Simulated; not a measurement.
## GaN: the effect of functional

GaN:

```
Ga N
1.0
     0.00000    2.09165    2.09165
     2.09165    0.00000    2.09165
     2.09165    2.09165    0.00000
Ga N
1 1
Direct
  0.00000 0.00000 0.00000
  0.50000 0.50000 0.50000
```

Measurements of this composition are mostly on another form, of space group No. 186.

The cell isn't the ideal one: volume scaled by 0.94.

Alike in all runs:

```yaml
Program: an electronic-structure code
Task: single point
Potentials_or_basis: all-electron LAPW, scalar-relativistic
Cutoff: 363 eV (chosen from the basis error)
Basis_error_allowed: 0.001 eV/atom
k_mesh: 11 × 11 × 11
Occupations: fermi-dirac, width 0.05 eV
Spin: no spin polarisation
```

Question: One run gave: gap on the mesh 0.72 eV; pressure -0.2 GPa. Which functional did it use?
A. PBEsol
B. r2SCAN
C. LDA

Answer: C.

```csv
functional,gap on the mesh (eV),pressure (GPa)
LDA,0.72,-0.2
PBEsol,0.86,6.5
r2SCAN,1.49,6.4
```

Caveats: an odd mesh through Γ misses points on the zone boundary, where band edges often lie.

Runs at the PBE level aren't shown here.

Wall time of the runs with 2 atoms in the input: LDA single point, 10 s; PBEsol single point, 11 s; r2SCAN single point, 13 s. They ran on one thread of Arm Neoverse V1. The times give a sense of scale, and aren't a controlled comparison. The hosts were shared, and the program was a development build.
